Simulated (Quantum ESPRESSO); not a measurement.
# MnSe (F-43m) in Quantum ESPRESSO: notebook, part 2 of 2

Quantum ESPRESSO 7.5. Earlier steps stand in the parts before.

## 3. Band structure, r2SCAN, collinear spin, ferromagnetic start

pw.in

```
&CONTROL
  calculation = 'scf'
  prefix = 'pwscf'
  outdir = './tmp'
  pseudo_dir = './pseudo'
  tprnfor = .true.
  disk_io = 'low'
/
&SYSTEM
  ibrav = 0
  nat = 2
  ntyp = 2
  ecutwfc = 70
  nbnd = 20
  input_dft = 'r2scan'
  occupations = 'smearing'
  smearing = 'fd'
  degauss = 0.00367493
  nspin = 2
  starting_magnetization(1) = 0
  starting_magnetization(2) = 0.2667
  nosym = .true.
/
&ELECTRONS
  conv_thr = 1d-08
  electron_maxstep = 120
  mixing_beta = 0.3
/
ATOMIC_SPECIES
Se    78.9710 Se_ONCV_PBE-1.2.upf
Mn    54.9380 Mn_ONCV_PBE-1.2.upf
CELL_PARAMETERS angstrom
   0.0000000000    2.9100000000    2.9100000000
   2.9100000000    0.0000000000    2.9100000000
   2.9100000000    2.9100000000    0.0000000000
ATOMIC_POSITIONS crystal
Se     0.7500000000    0.7500000000    0.7500000000
Mn     0.0000000000    0.0000000000    0.0000000000
K_POINTS automatic
6 6 6 0 0 0
```

bands.in

```
&CONTROL
  calculation = 'bands'
  prefix = 'pwscf'
  outdir = './tmp'
  pseudo_dir = './pseudo'
  disk_io = 'low'
  verbosity = 'high'
/
&SYSTEM
  ibrav = 0
  nat = 2
  ntyp = 2
  ecutwfc = 70
  nbnd = 20
  input_dft = 'r2scan'
  occupations = 'smearing'
  smearing = 'fd'
  degauss = 0.00367493
  nspin = 2
  starting_magnetization(1) = 0
  starting_magnetization(2) = 0.2667
  nosym = .true.
/
&ELECTRONS
  conv_thr = 1d-08
  electron_maxstep = 120
  mixing_beta = 0.3
  diago_full_acc = .true.
  startingwfc = 'random'
/
ATOMIC_SPECIES
Se    78.9710 Se_ONCV_PBE-1.2.upf
Mn    54.9380 Mn_ONCV_PBE-1.2.upf
CELL_PARAMETERS angstrom
   0.0000000000    2.9100000000    2.9100000000
   2.9100000000    0.0000000000    2.9100000000
   2.9100000000    2.9100000000    0.0000000000
ATOMIC_POSITIONS crystal
Se     0.7500000000    0.7500000000    0.7500000000
Mn     0.0000000000    0.0000000000    0.0000000000
K_POINTS crystal
60
 0.0000000000  0.0000000000  0.0000000000 1
 0.0625000000  0.0000000000  0.0625000000 1
 0.1250000000  0.0000000000  0.1250000000 1
 0.1875000000  0.0000000000  0.1875000000 1
 0.2500000000  0.0000000000  0.2500000000 1
 0.3125000000  0.0000000000  0.3125000000 1
 0.3750000000  0.0000000000  0.3750000000 1
 0.4375000000  0.0000000000  0.4375000000 1
 0.5000000000  0.0000000000  0.5000000000 1
 0.5000000000  0.0625000000  0.5625000000 1
 0.5000000000  0.1250000000  0.6250000000 1
 0.5000000000  0.1875000000  0.6875000000 1
 0.5000000000  0.2500000000  0.7500000000 1
 0.4375000000  0.3125000000  0.7500000000 1
 0.3750000000  0.3750000000  0.7500000000 1
 0.3375000000  0.3375000000  0.6750000000 1
 0.3000000000  0.3000000000  0.6000000000 1
 0.2625000000  0.2625000000  0.5250000000 1
 0.2250000000  0.2250000000  0.4500000000 1
 0.1875000000  0.1875000000  0.3750000000 1
 0.1500000000  0.1500000000  0.3000000000 1
 0.1125000000  0.1125000000  0.2250000000 1
 0.0750000000  0.0750000000  0.1500000000 1
 0.0375000000  0.0375000000  0.0750000000 1
 0.0000000000  0.0000000000  0.0000000000 1
 0.0625000000  0.0625000000  0.0625000000 1
 0.1250000000  0.1250000000  0.1250000000 1
 0.1875000000  0.1875000000  0.1875000000 1
 0.2500000000  0.2500000000  0.2500000000 1
 0.3125000000  0.3125000000  0.3125000000 1
 0.3750000000  0.3750000000  0.3750000000 1
 0.4375000000  0.4375000000  0.4375000000 1
 0.5000000000  0.5000000000  0.5000000000 1
 0.5250000000  0.4500000000  0.5250000000 1
 0.5500000000  0.4000000000  0.5500000000 1
 0.5750000000  0.3500000000  0.5750000000 1
 0.6000000000  0.3000000000  0.6000000000 1
 0.6250000000  0.2500000000  0.6250000000 1
 0.5833333333  0.2500000000  0.6666666667 1
 0.5416666667  0.2500000000  0.7083333333 1
 0.5000000000  0.2500000000  0.7500000000 1
 0.5000000000  0.2857142857  0.7142857143 1
 0.5000000000  0.3214285714  0.6785714286 1
 0.5000000000  0.3571428571  0.6428571429 1
 0.5000000000  0.3928571429  0.6071428571 1
 0.5000000000  0.4285714286  0.5714285714 1
 0.5000000000  0.4642857143  0.5357142857 1
 0.5000000000  0.5000000000  0.5000000000 1
 0.4821428571  0.4821428571  0.5357142857 1
 0.4642857143  0.4642857143  0.5714285714 1
 0.4464285714  0.4464285714  0.6071428571 1
 0.4285714286  0.4285714286  0.6428571429 1
 0.4107142857  0.4107142857  0.6785714286 1
 0.3928571429  0.3928571429  0.7142857143 1
 0.3750000000  0.3750000000  0.7500000000 1
 0.6250000000  0.2500000000  0.6250000000 1
 0.5937500000  0.1875000000  0.5937500000 1
 0.5625000000  0.1250000000  0.5625000000 1
 0.5312500000  0.0625000000  0.5312500000 1
 0.5000000000  0.0000000000  0.5000000000 1
```

Potentials or basis: SG15 PBE 1.2.

The run is started by

```bash
OMP_NUM_THREADS=1 mpirun -n 2 pw.x -nk 2 -in pw.in > pw.out
OMP_NUM_THREADS=1 mpirun -n 2 pw.x -nk 2 -in bands.in > bands.out
```

pw.out:

```text
This program is part of the open-source Quantum ESPRESSO suite
     for quantum simulation of materials; please cite
         "P. Giannozzi et al., J. Phys.:Condens. Matter 21 395502 (2009);
         "P. Giannozzi et al., J. Phys.:Condens. Matter 29 465901 (2017);
         "P. Giannozzi et al., J. Chem. Phys. 152 154105 (2020);
     in publications or presentations arising from this work. More details at

     IMPORTANT: XC functional enforced from input :
     Exchange-correlation= R2SCAN
                           (   0   0   0   0   0 497 498)
     Any further DFT definition will be discarded
     Please, verify this is what you really want

     K-points division:     npool     =       2
     Subspace diagonalization in iterative solution of the eigenvalue problem:
     a serial algorithm will be used

     G-vector sticks info
     --------------------
     sticks:   dense  smooth     PW     G-vecs:    dense   smooth      PW
     Sum        1159    1159    349                26301    26301    4285

     Using Slab Decomposition

     bravais-lattice index     =            0
     lattice parameter (alat)  =       7.7769  a.u.
     unit-cell volume          =     332.5872 (a.u.)^3
     number of atoms/cell      =            2
     number of atomic types    =            2
     number of electrons       =        21.00
     number of Kohn-Sham states=           20
     kinetic-energy cutoff     =      70.0000  Ry
     charge density cutoff     =     280.0000  Ry
     scf convergence threshold =      1.0E-08
     mixing beta               =       0.3000
     number of iterations used =            8  plain     mixing
     Exchange-correlation= R2SCAN
                           (   0   0   0   0   0 497 498)

     celldm(1)=   7.776906  celldm(2)=   0.000000  celldm(3)=   0.000000
     celldm(4)=   0.000000  celldm(5)=   0.000000  celldm(6)=   0.000000

     crystal axes: (cart. coord. in units of alat)
               a(1) = (   0.000000   0.707107   0.707107 )
               a(2) = (   0.707107   0.000000   0.707107 )
               a(3) = (   0.707107   0.707107   0.000000 )

     reciprocal axes: (cart. coord. in units 2 pi/alat)
               b(1) = ( -0.707107  0.707107  0.707107 )
               b(2) = (  0.707107 -0.707107  0.707107 )
               b(3) = (  0.707107  0.707107 -0.707107 )

     PseudoPot. # 1 for Se read from file:
     Se_ONCV_PBE-1.2.upf
     Pseudo is Norm-conserving, Zval =  6.0
     Generated using ONCVPSP code by D. R. Hamann
     Using radial grid of  602 points,  6 beta functions with:
                l(1) =   0
                l(2) =   0
                l(3) =   1
                l(4) =   1
                l(5) =   2
                l(6) =   2

     PseudoPot. # 2 for Mn read from file:
     Mn_ONCV_PBE-1.2.upf
     Pseudo is Norm-conserving, Zval = 15.0
     Generated using ONCVPSP code by D. R. Hamann
     Using radial grid of  602 points,  6 beta functions with:
                l(1) =   0
                l(2) =   0
                l(3) =   1
                l(4) =   1
                l(5) =   2
                l(6) =   2

     atomic species   valence    mass     pseudopotential
     Se                6.00    78.97100     Se( 1.00)
     Mn               15.00    54.93800     Mn( 1.00)

     Starting magnetic structure
     atomic species   magnetization
     Se              0.000
     Mn              0.267

     No symmetry found

   Cartesian axes

     site n.     atom                  positions (alat units)
         1        Se     tau(   1) = (   1.0606602   1.0606602   1.0606602  )
         2        Mn     tau(   2) = (   0.0000000   0.0000000   0.0000000  )

     number of k points=   112  Fermi-Dirac smearing, width (Ry)=  0.0037

     Number of k-points >= 100: set verbosity='high' to print them.

     Dense  grid:    26301 G-vectors     FFT dimensions: (  45,  45,  45)

     WARNING: libxc functional with ID  497 depends
      on external parameters: check the user_guide of
      QE if you need to modify them or to check their
      default values.

     WARNING: libxc functional with ID  498 depends
      on external parameters: check the user_guide of
      QE if you need to modify them or to check their
      default values.
     Generating pointlists ...
     new r_m :   0.2526 (alat units)  1.9645 (a.u.) for type    1
     new r_m :   0.2526 (alat units)  1.9645 (a.u.) for type    2

     Initial potential from superposition of free atoms

     starting charge      20.9273, renormalised to      21.0000
     Starting wfcs are random

     Self-consistent Calculation

     iteration #  1     ecut=    70.00 Ry     beta= 0.30
     Davidson diagonalization with overlap
     ethr =  1.00E-02,  avg # of iterations = 10.7

     total energy              =    -218.05687273 Ry
     estimated scf accuracy    <       8.83207524 Ry

     total magnetization       =     4.96 Bohr mag/cell
     absolute magnetization    =     4.96 Bohr mag/cell

     iteration #  2     ecut=    70.00 Ry     beta= 0.30
     Davidson diagonalization with overlap
     ethr =  1.00E-02,  avg # of iterations =  1.0

     total energy              =    -218.14795098 Ry
     estimated scf accuracy    <       4.30520775 Ry

     total magnetization       =     4.98 Bohr mag/cell
     absolute magnetization    =     4.98 Bohr mag/cell
[... 81 lines left out ...]
     iteration # 11     ecut=    70.00 Ry     beta= 0.30
     Davidson diagonalization with overlap
     ethr =  2.04E-10,  avg # of iterations =  1.2

     total energy              =    -218.16265289 Ry
     estimated scf accuracy    <       0.00000001 Ry

     total magnetization       =     5.00 Bohr mag/cell
     absolute magnetization    =     5.00 Bohr mag/cell

     iteration # 12     ecut=    70.00 Ry     beta= 0.30
     Davidson diagonalization with overlap
     ethr =  6.64E-11,  avg # of iterations =  1.0

     Magnetic moment per site  (integrated on atomic sphere of radius R)
     atom   1 (R=0.253)  charge=  3.9076  magn=  0.0751
     atom   2 (R=0.253)  charge= 13.0863  magn=  4.4034

     End of self-consistent calculation

     Number of k-points >= 100: set verbosity='high' to print the bands.

     the Fermi energy is     7.5811 ev

!    total energy              =    -218.16265289 Ry
     estimated scf accuracy    <          1.3E-09 Ry
     smearing contrib. (-TS)   =      -0.00000046 Ry
     internal energy E=F+TS    =    -218.16265243 Ry

     The total energy is F=E-TS. E is the sum of the following terms:
     one-electron contribution =    -147.36296691 Ry
     hartree contribution      =      77.54494318 Ry
     xc contribution           =     -26.41588228 Ry
     ewald contribution        =    -121.92874642 Ry

     total magnetization       =     5.00 Bohr mag/cell
     absolute magnetization    =     5.00 Bohr mag/cell

     convergence has been achieved in  12 iterations

     Forces acting on atoms (cartesian axes, Ry/au):

     atom    1 type  1   force =     0.00000005    0.00000005    0.00000010
     atom    2 type  2   force =    -0.00000005   -0.00000005   -0.00000010

     Total force =     0.000000     Total SCF correction =     0.000000
     SCF correction compared to forces is large: reduce conv_thr to get better values

=------------------------------------------------------------------------------=
   JOB DONE.
=------------------------------------------------------------------------------=
```

Hardware: 2 MPI ranks of Intel Xeon at 2.50GHz (Skylake/Cascade Lake), shared host.

What came out:

- Free energy: -2968.2541 eV
- Band gap on the k mesh: 0.78 eV, indirect (least direct gap 0.99 eV)
- Band gap along the path: 0.78 eV, indirect (least direct gap 0.99 eV)
- Net moment: 5.00 μB per cell
- Absolute moment: 5.00 μB per cell
- Site moments: Se +0.08; Mn +4.40 μB
- Valence electrons inside the program's atomic spheres: Se 3.91; Mn 13.09

Levels at the corners of the path, in eV from the valence-band top:
Spin up:
```tsv
point	band 9	band 10	band 11	band 12	band 13	band 14	band 15	band 16	band 17	band 18
Γ	-4.19	-4.19	0.00	0.00	0.00	0.99	5.84	5.84	5.84	11.02
X	-4.08	-4.05	-3.53	-2.59	-2.59	2.55	4.09	9.90	11.03	11.03
W	-4.21	-3.85	-3.68	-3.33	-2.46	4.76	6.11	6.57	7.30	11.46
K	-4.23	-4.13	-3.77	-3.00	-2.07	3.47	5.60	8.50	8.79	9.23
Γ	-4.19	-4.19	0.00	0.00	0.00	0.99	5.84	5.84	5.84	11.02
L	-4.12	-4.12	-3.91	-1.04	-1.04	2.82	6.23	6.23	7.30	10.74
U	-4.23	-4.13	-3.77	-3.00	-2.07	3.47	5.60	8.50	8.79	9.23
W	-4.21	-3.85	-3.68	-3.33	-2.46	4.76	6.11	6.57	7.30	11.46
L	-4.12	-4.12	-3.91	-1.04	-1.04	2.82	6.23	6.23	7.30	10.74
K	-4.23	-4.13	-3.77	-3.00	-2.07	3.47	5.60	8.50	8.79	9.23
U	-4.23	-4.13	-3.77	-3.00	-2.07	3.47	5.60	8.50	8.79	9.23
X	-4.08	-4.05	-3.53	-2.59	-2.59	2.55	4.09	9.90	11.03	11.03
```
Spin down:
```tsv
point	band 6	band 7	band 8	band 9	band 10	band 11
Γ	-2.85	-2.85	-2.85	2.04	2.04	2.15
X	-5.00	-3.15	-3.15	0.78	1.79	2.50
W	-4.31	-4.13	-3.32	0.97	1.77	2.38
K	-4.61	-3.95	-3.03	1.03	1.92	2.14
Γ	-2.85	-2.85	-2.85	2.04	2.04	2.15
L	-5.14	-2.85	-2.85	1.97	2.16	2.16
U	-4.61	-3.95	-3.03	1.03	1.92	2.14
W	-4.31	-4.13	-3.32	0.97	1.77	2.38
L	-5.14	-2.85	-2.85	1.97	2.16	2.16
K	-4.61	-3.95	-3.03	1.03	1.92	2.14
U	-4.61	-3.95	-3.03	1.03	1.92	2.14
X	-5.00	-3.15	-3.15	0.78	1.79	2.50
```

Caveat: the potentials were made for another functional, which shifts forces and pressure; a cell with one magnetic atom can't hold antiferromagnetic order, which such compounds often take. r2SCAN opens gaps a little over a GGA but as a rule still falls short of measured ones.

## 4. For comparison

An earlier run on the cell as given: functional PBEsol; potentials or basis GBRV 1.5 PBEsol; cutoff 612 eV; density cutoff 4898 eV; k mesh 8 × 8 × 8; occupations fermi-dirac, width 0.05 eV; collinear spin, ferromagnetic start; starting moments [0.0, 4.0] μB.

- Pressure: -0.3 GPa
- Band gap on the k mesh: none (metal or under the smearing width)
- Net moment: 4.88 μB per cell
- Absolute moment: 4.88 μB per cell
- Site moments: Se +0.08; Mn +4.19 μB
- Valence electrons inside the program's atomic spheres: Se 3.85; Mn 13.11

## 5. The runs side by side

| task | level | potentials or basis | k mesh | cutoff (eV) | form of the LDA correlation | SCF threshold | symmetry | gap on the mesh (eV) | pressure (GPa) | moment (μB) |
| --- | --- | --- | --- | --- | --- | --- | --- | --- | --- | --- |
| band structure | LDA | GBRV 1.5 LDA | 8 × 8 × 8 | 612 | PZ81 | 4e-10 Ry | - | none | -3.3 | 4.78 |
| band structure | r2SCAN | SG15 PBE 1.2 | 6 × 6 × 6 | 952 | - | 1e-08 Ry | off | 0.78 | - | 5.00 |
| single point | PBEsol | GBRV 1.5 PBEsol | 8 × 8 × 8 | 612 | - | 4e-10 Ry | - | none | -0.3 | 4.88 |

Alike in all rows: spin collinear, ferromagnetic start; cell as given; smearing fermi-dirac 0.05 eV.

Caveats: a cell with one magnetic atom can't hold antiferromagnetic order, which such compounds often take; semilocal functionals often make such compounds metallic where correlation or magnetic order opens a gap, which also shifts bond lengths (some runs); some levels on the path didn't converge (some runs); the potentials were made for another functional, which shifts forces and pressure (some runs).

Total energies depend on the potentials used, so only differences within one code and one set of settings carry meaning.
